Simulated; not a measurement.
The system is In2Au.

```xyz
3
Lattice="0.0000 3.2510 3.2510 3.2510 0.0000 3.2510 3.2510 3.2510 0.0000" Properties=species:S:1:pos:R:3 pbc="T T T"
Au    0.0000    0.0000    0.0000
In    4.8765    4.8765    4.8765
In    1.6255    1.6255    1.6255
```

Base run:

| Property | Result |
| --- | --- |
| Program | unnamed code |
| Functional | PBEsol |
| Potentials or basis | all-electron LAPW, scalar-relativistic |
| Cutoff | 240 eV (chosen from the basis error) |
| Basis error allowed | 0.002 eV/atom |
| k mesh | 5 × 5 × 5 |
| Occupations | fermi-dirac, width 0.05 eV |
| Spin | no spin polarisation |

Its results: pressure 1.4 GPa.

Question: The run is repeated on the same cell with these changes: potentials or basis from all-electron LAPW, scalar-relativistic to all-electron LAPW, relativistic spinors; spin from no spin polarisation to spin-orbit coupling, no magnetisation. What comes out?

Answer: Pressure 0.6 GPa.

Caveats: the k mesh is thin for a metal, which can move the energy by tens of meV per atom.

Wall time of the runs with 3 atoms in the input: PBEsol band structure, 11 s; PBEsol band structure with spin-orbit coupling, 87 s. They ran on 2 threads of Arm Neoverse V2. This isn't a like-for-like benchmark. The hosts were shared with other jobs. The program was a development build.
